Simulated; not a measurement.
# CaPb3: structure and electronic properties

The task here is to estimate one member of a computed series from the others.

Program: an electronic-structure code. Level of theory: DFT PBEsol, scalar-relativistic, plane waves, PAW. These are calculated values, not measurements.

## Starting point

It takes space group Pm-3m (No. 221, cubic). Conventional cell: a = 4.891 Å, b = 4.891 Å, c = 4.891 Å, α = 90.00°, β = 90.00°, γ = 90.00°. Ca (site symmetry m-3m) is surrounded by 12 Pb at 3.46 Å. Around Pb (site symmetry 4/mmm) lie 4 Ca at 3.46 Å and 8 Pb at 3.46 Å.

Structure file:

```
Ca Pb
1.0
     4.89100    0.00000    0.00000
     0.00000    4.89100    0.00000
     0.00000    0.00000    4.89100
Ca Pb
1 3
Direct
  0.00000 0.00000 0.00000
  0.00000 0.50000 0.50000
  0.50000 0.00000 0.50000
  0.50000 0.50000 0.00000
```

Source of the structure: the Crystallography Open Database.

Set-up of the first run:

(A quick probe on a coarse mesh, which set the mesh and smearing, is not shown.)

Contents of input.yaml:

```yaml
crystal:
  lattice:
    - [4.891, 0.0, 0.0]
    - [0.0, 4.891, 0.0]
    - [0.0, 0.0, 4.891]
  atoms:
    - { symbol: Ca, position: [0.0, 0.0, 0.0] }
    - { symbol: Pb, position: [0.0, 0.5, 0.5] }
    - { symbol: Pb, position: [0.5, 0.0, 0.5] }
    - { symbol: Pb, position: [0.5, 0.5, 0.0] }
basis:
  ecutwfc: 420
kpoints:
  mp_grid: { grid: [10, 10, 10] }
hamiltonian:
  xc: pbesol
scf:
  occupations: { method: gaussian, width: 0.1 }
output:
  forces: true
  stress: true
  eigenvalues: true
  write_density: true
  write_potential: true
  elf: true
  volumetric_format: npy
relax:
  adjacent_minimum: "off"
  f_tol: 0.005
  max_steps: 80
  cell: { stress_tol: 0.05 }
```

Run with:

```console
$ dft run input.yaml --threads 1 --pin off --max-ram 2560MiB --backend cpu --events-out ev --progress --plain --runs-dir out
```

Among the steps run: The relaxation; Static run: bands, density of states and charges; Volume × 0.97; The cell scaled to 1.03 of its volume; Point at V/V0 = 0.94; The cell scaled to 1.06 of its volume.

One of the session's tables, all rows but one given; the rest of the session is left out.

It belongs to the step «Energy against volume». 

```
volume (Å³/atom)  energy above the lowest point (meV/atom)  pressure (GPa)
          27.001                                      15.8            3.15
          27.863                                         ?               ?
          28.724                                       0.0            0.00
          29.586                                       3.5           -1.22
          30.448                                      13.0           -2.24
```

**Question.** Estimate the row for volume (Å³/atom) = 27.863.

Worked estimate for «energy above the lowest point (meV/atom)». A straight line through the neighbours (27.001, 15.8) and (28.724, 0.0) gives 15.8 + (0.0 − 15.8) × (27.863 − 27.001) / (28.724 − 27.001) = 7.9; a parabola fitted to 3 rows on both sides gives 4.1.

The run gave: energy above the lowest point (meV/atom): 3.7; pressure (GPa): 1.44. In «energy above the lowest point (meV/atom)» the line misses by +4.2 and the parabola by +0.4.

Limits of these values: The start is a reported cell, which holds thermal expansion that this zero-temperature run lacks. The projections leave out shells that the potentials don't hold, such as empty d states.

Wall times with 4 atoms in the input, where recorded: PBEsol single point (6 runs), 2 to 56 s each; PBEsol cell relaxation, 42 s. They ran on one thread of Arm Neoverse V1 or Arm Neoverse V2. The times give a sense of scale, and aren't a controlled comparison. The hosts were shared, so the times are rough. The program was a development build.
